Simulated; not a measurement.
Runs of the program on TiNb. It takes space group Cmmm (No. 65, orthorhombic). The conventional cell has a = 3.282 Å, b = 4.636 Å, c = 4.646 Å, α = 90.00°, β = 90.00°, γ = 90.00°. Nb (site symmetry mmm) has 4 Nb at 2.84 Å and 4 Ti at 2.84 Å as nearest neighbours. Around Ti (site symmetry mmm) lie 4 Ti at 2.84 Å and 4 Nb at 2.84 Å. The cell comes from a database or a generator and needn't be the stable form of this composition.

```csv
task,level,k mesh,cutoff (eV),pressure (GPa)
band structure,PBEsol,10 × 10 × 6,227,-5.8
band structure,r2SCAN,10 × 10 × 6,228,(a)
band structure,PBEsol,8 × 8 × 4,227,-5.9
band structure,LDA,10 × 10 × 6,227,-10.0
```

Alike in all rows: potentials or basis all-electron LAPW, scalar-relativistic; no spin polarisation; cell as given; smearing fermi-dirac 0.05 eV; basis error allowed 0.001 eV/atom.

Question: Fill in the values left out.

Answer: (a) -1.4.

Caveats: the k mesh is thin for a metal, which can move the energy by tens of meV per atom (some runs).

Not every run made on this cell is shown here.

Time and hardware: 4 timed runs behind this (inputs of 2 atoms) needed 23 to 35 s of wall time each, on one thread of Intel Xeon Platinum 8488C (Sapphire Rapids) or Intel Xeon at 2.5 GHz (Skylake/Cascade Lake). The hosts were shared with other jobs. The program was a development build.
